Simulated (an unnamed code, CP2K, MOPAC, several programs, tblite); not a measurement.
What each method gives for Rb₂GeF₆ (P-3m1)

A 9-atom cell of Rb₂GeF₆ started from a crystallographic database, relaxed with r2SCAN in the unnamed code, was computed with several methods. Space group P-3m1 (No. 164), trigonal; conventional cell a = 5.826 Å, c = 4.773 Å, 15.59 Å³ an atom. Rb is surrounded by 12 F at 2.95–3.09 Å; Ge is surrounded by 6 F at 1.81 Å; F is surrounded by 1 Ge at 1.81 Å and 4 Rb at 2.95–3.09 Å. No spin polarisation and no zero-point or thermal motion.

Space group P-3m1 (No. 164). a = 5.826 Å, b = 5.826 Å, c = 4.773 Å, α = 90.00°, β = 90.00°, γ = 120.00°
```
atom  site  symmetry       x       y       z
  Rb    2d       3m.  0.3333  0.6667  0.6988
  Ge    1a      -3m.  0.0000  0.0000  0.0000
   F    6i       .m.  0.1481  0.8519  0.2132
```

Gaps and times are for a single point on this cell; volume and bulk modulus come from each method's own relaxation or energy curve at fixed shape, which is too stiff where a cell has free coordinates or axes. Times are rough, from shared hosts (Arm Neoverse V1), and each method has its own mesh and cell size. A double dagger marks a value from a curve with shape and coordinates held. GFN1-xTB (tblite): levels, charges or heat of formation failed a check of plausibility, so no values are given. A star marks a curve whose lowest point is an end point. PM6 (MOPAC), PM7 (MOPAC), GFN1-xTB (tblite), GFN2-xTB (tblite) treat a cluster of cells at its zone centre, which samples few k points: where these miss a band edge, the gap comes out too large for that reason alone. Gaps from k meshes are read at a limited set of points (mesh, symmetry points, PBE's band edges), so each method's own least gap may be somewhat smaller. xTB and the PM methods were fitted mostly to molecules, and can miss a solid's gap by electronvolts. Minimal bases can be far off for gaps. d marks a direct gap, i an indirect one (no mark: not told apart), a dash a value that wasn't computed or didn't pass its checks.

```
                          method              kind  gap (eV)  own volume (Å³/atom)  bulk modulus (GPa)  atoms computed  processor time
                     PM6 (MOPAC)    semi-empirical     11.38                     –                   –              72               –
light PBE (260 eV, its own mesh)  light plane-wave    6.33 i                     –                   –               9           2.6 s
               GFN1-xTB (tblite)     tight binding         –                     –                   –              72               –
               GFN2-xTB (tblite)     tight binding      5.83                     –                   –              72               –
                     PM7 (MOPAC)    semi-empirical      2.56               13.98*‡                   –              72               –
                             PBE         semilocal    6.34 i                 17.11                 62‡               9            16 s
                          r2SCAN         semilocal    7.25 i                 15.59                 80‡               9            33 s
                  PBE/SZV (CP2K)       small basis    5.10 i                     –                   –               9               –
                 PBE/DZVP (CP2K)       small basis    6.25 i                16.75‡                 61‡               9               –
```

Against r2SCAN (7.25 eV) the nearest gap at the points sampled is that of PBE (-0.90 eV) and the farthest that of PM7 (MOPAC) (-4.68 eV). r2SCAN is only a yardstick of convenience: semilocal gaps usually lie below measured ones, which GLLB-SC and hybrids aim to mend.

Volumes against r2SCAN's: PBE +9.7 %.

Runs without a result: GLLB-SC (GPAW) (single point).

Spin-orbit coupling is left out.
